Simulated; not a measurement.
Input and command of a plane-wave DFT calculation:

```yaml
crystal:
  lattice:
    - [5.7102790045, 0.0, 0.0]
    - [0.0, 5.7102790045, 0.0]
    - [0.0, 0.0, 26.6816655098]
  atoms:
    - { symbol: Ti, position: [0.25, 0.25, 0.2998313579] }
    - { symbol: Ti, position: [0.25, 0.75, 0.2998313579] }
    - { symbol: Ti, position: [0.75, 0.25, 0.2998313579] }
    - { symbol: Ti, position: [0.75, 0.75, 0.2998313579] }
    - { symbol: Ti, position: [0.5, 0.5, 0.3754971181] }
    - { symbol: Ti, position: [0.5, 0.0, 0.3754971181] }
    - { symbol: Ti, position: [0.0, 0.5, 0.3754971181] }
    - { symbol: Ti, position: [0.0, 0.0, 0.3754971181] }
    - { symbol: Ti, position: [0.7402023022, 0.7112496462, 0.4518908365] }
    - { symbol: Ti, position: [0.741601486, 0.2164299292, 0.4548299528] }
    - { symbol: Ti, position: [0.2420738314, 0.7804953595, 0.4539009605] }
    - { symbol: Ti, position: [0.2463017381, 0.2830328394, 0.4541336975] }
    - { symbol: Ti, position: [0.0206995818, 0.0642926185, 0.5363613903] }
    - { symbol: Ti, position: [0.0091821469, 0.5822809023, 0.5312807284] }
    - { symbol: Ti, position: [0.5326787067, -0.0843934491, 0.5284582381] }
    - { symbol: Ti, position: [0.5309524408, 0.4208401021, 0.5358233256] }
    - { symbol: B, position: [0.8123650074, 0.817633116, 0.5870508445] }
    - { symbol: Cl, position: [0.7694787102, 0.8195747477, 0.6523691003] }
    - { symbol: Cl, position: [0.8574400573, 1.3423265786, 0.5974813567] }
    - { symbol: Cl, position: [0.3500749155, 1.1288930916, 0.5964979933] }
basis:
  ecutwfc: 420
kpoints:
  mp_grid: { grid: [4, 4, 1] }
hamiltonian:
  xc: pbe
  dispersion: d3bj
scf:
  occupations: { method: gaussian, width: 0.1 }
output:
  forces: true
  eigenvalues: true
  write_density: true
  volumetric_format: npy
efield:
  axis: 3
  dipole_correction: true
  ramp_width: 0.04
```

```bash
dft run input.yaml --threads 4 --pin off --max-ram 10240MiB --backend cpu --events-out ev --progress --plain --runs-dir out
```

Processor: Arm Neoverse V2, 4 threads, on a host shared with other jobs.

Problem. How long does it run, and how much memory does it take?

Solution. About 39 s on 4 threads of Arm Neoverse V2, with other jobs on the host, peak memory 2.5 GiB. It solves 130 bands at 10 k points (the mesh reduced by symmetry) with about 17077 plane waves, in 11 SCF iterations.
